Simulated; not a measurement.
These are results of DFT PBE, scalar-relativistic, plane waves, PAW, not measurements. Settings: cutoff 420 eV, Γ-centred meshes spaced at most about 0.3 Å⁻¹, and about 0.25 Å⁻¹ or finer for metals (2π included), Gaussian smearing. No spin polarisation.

All energies are static (0 K, no zero-point motion).

Compare these two cells of Tl2O, each relaxed at this level.

A.

```cif
data_structure
_symmetry_space_group_name_H-M 'I4/mmm'
_symmetry_Int_Tables_number 139
_cell_length_a 3.2595
_cell_length_b 3.2595
_cell_length_c 13.2195
_cell_angle_alpha 90.000
_cell_angle_beta 90.000
_cell_angle_gamma 90.000
_cell_volume 140.45
loop_
_atom_site_label
_atom_site_type_symbol
_atom_site_symmetry_multiplicity
_atom_site_Wyckoff_symbol
_atom_site_fract_x
_atom_site_fract_y
_atom_site_fract_z
_atom_site_occupancy
Tl1 Tl 4 e 0.50000 0.50000 0.11612 1
O1 O 2 a 0.00000 0.00000 0.00000 1
```

B.

```cif
data_structure
_symmetry_space_group_name_H-M 'R-3m:H'
_symmetry_Int_Tables_number 166
_cell_length_a 3.6252
_cell_length_b 3.6252
_cell_length_c 39.8132
_cell_angle_alpha 90.000
_cell_angle_beta 90.000
_cell_angle_gamma 120.000
_cell_volume 453.14
loop_
_atom_site_label
_atom_site_type_symbol
_atom_site_symmetry_multiplicity
_atom_site_Wyckoff_symbol
_atom_site_fract_x
_atom_site_fract_y
_atom_site_fract_z
_atom_site_occupancy
Tl1 Tl 6 c 0.00000 0.00000 0.71203 1
Tl2 Tl 6 c 0.33333 0.66667 0.78781 1
O1 O 6 c 0.66667 0.33333 0.75001 1
```

Question: Which would you expect to be lower, and how large is the difference?

Answer: B is lower, by 199 meV/atom. A has space group I4/mmm (No. 139), 23.4 Å³/atom and no gap on its mesh; B has space group R-3m (No. 166), 25.2 Å³/atom and a gap of 0.61 eV. Counting O atoms around Tl (those within 1.25 times the shortest such distance or 1.15 times the sum of covalent radii; the shortest distance is added where it is long for a bond), A has Tl 4 from 2.8 Å and B has Tl 3 from 2.6 Å. In A, Tl has 4 O at 2.77 Å, 1 Tl at 3.07 Å and 4 Tl at 3.26 Å; around O lie 8 Tl at 2.77 Å and 4 O at 3.26 Å. In B, Tl on its first site has 3 O at 2.58 Å; Tl on its second site has 3 O at 2.58 Å; O has 6 Tl at 2.58 Å. Origin: A, invented; B, reached from a cell as deposited in COD, among other starts.

No dispersion correction is applied, so the spacing and binding between layers, chains or molecules are poorly described (I4/mmm, R-3m), and this can change margins and order among such cells. These runs have no spin–orbit coupling, which can matter for Tl. Kohn–Sham gaps at this level usually fall short of measured ones. The missing spin–orbit coupling can work the other way here. Cells relaxed within their symmetry can be saddle points.
